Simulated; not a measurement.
**FeNi (Tetrataenite): the effect of target pressure**

FeNi (Tetrataenite):

```xyz
2
Lattice="2.5330 0.0000 0.0000 0.0000 2.5330 0.0000 0.0000 0.0000 3.5820" Properties=species:S:1:pos:R:3 pbc="T T T"
Ni    1.2665    1.2665    1.7910
Fe    0.0000    0.0000    0.0000
```

Alike in all runs:

* Program: an electronic-structure code
* Task: relaxation of cell and atoms
* Functional: PBEsol
* Potentials or basis: all-electron LAPW, scalar-relativistic
* Basis error allowed: 0.001 eV/atom
* k mesh: 10 × 10 × 8
* Occupations: fermi-dirac, width 0.05 eV
* Spin: collinear spin, ferromagnetic start
* Starting moments: [1.0, 3.0] μB

Each run relaxes the cell or the atoms first.

Problem. One run gave: relaxed volume 10.57 Å³/atom; moment 3.21 μB. Which target pressure did it use?
A. 10 GPa
B. 30 GPa
C. 0 GPa
D. 5 GPa
E. 20 GPa

Solution. D.

```tsv
target pressure	relaxed volume (Å³/atom)	moment (μB)
0 GPa	10.81	3.25
5 GPa	10.57	3.21
10 GPa	10.33	3.12
20 GPa	9.91	2.87
30 GPa	9.61	2.79
```

Caveats: the volume moved by over 15 % (some runs).

Cost: 5 timed runs behind this (PBEsol cell relaxation; inputs of 2 atoms) needed 6.4 to 8.7 min of wall time each (median 7.7 min), on 2 threads of Intel Xeon at 2.5 GHz (Skylake/Cascade Lake). The hosts were shared with other jobs. The program was a development build.
